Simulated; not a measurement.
# Relativity in ScAg

```
CELL_PARAMETERS angstrom
3.41200 0.00000 0.00000
0.00000 3.41200 0.00000
0.00000 0.00000 3.41200
ATOMIC_POSITIONS crystal
Sc 0.50000 0.50000 0.50000
Ag 0.00000 0.00000 0.00000
```

Atoms are numbered in the order listed.

The conventional cell has a = 3.412 Å, b = 3.412 Å, c = 3.412 Å, α = 90.00°, β = 90.00°, γ = 90.00°. Sc (atom 1) has 8 Ag at 2.95 Å as nearest neighbours. Around Ag (atom 2) lie 8 Sc at 2.95 Å.

The cell is COD entry 1509537, as deposited and not checked against the literature; nothing was relaxed.

One fixed cell is solved with PBE by full-potential LAPW under different relativistic treatments. Pressure is positive in compression.

Sampling and basis: a Γ-centred 12×12×12 k mesh, Fermi–Dirac smearing of 0.03 eV, basis error target 1 meV/atom, no spin polarisation.

```tsv
setting	P (GPa)
scalar-relativistic	1.87
non-relativistic	?
with spin–orbit coupling	?
scalar-relativistic, point nuclei	1.87
```

Q: Fill in "P (GPa)" for the row "non-relativistic".

A: 5.85.

Q: Fill in "P (GPa)" for the row "with spin–orbit coupling".

A: 1.79.

Run times: 4 timed runs behind this (inputs of 2 atoms) took 12 s to 1.8 min of wall time each, on one thread (processor not recorded). The program was a development build.
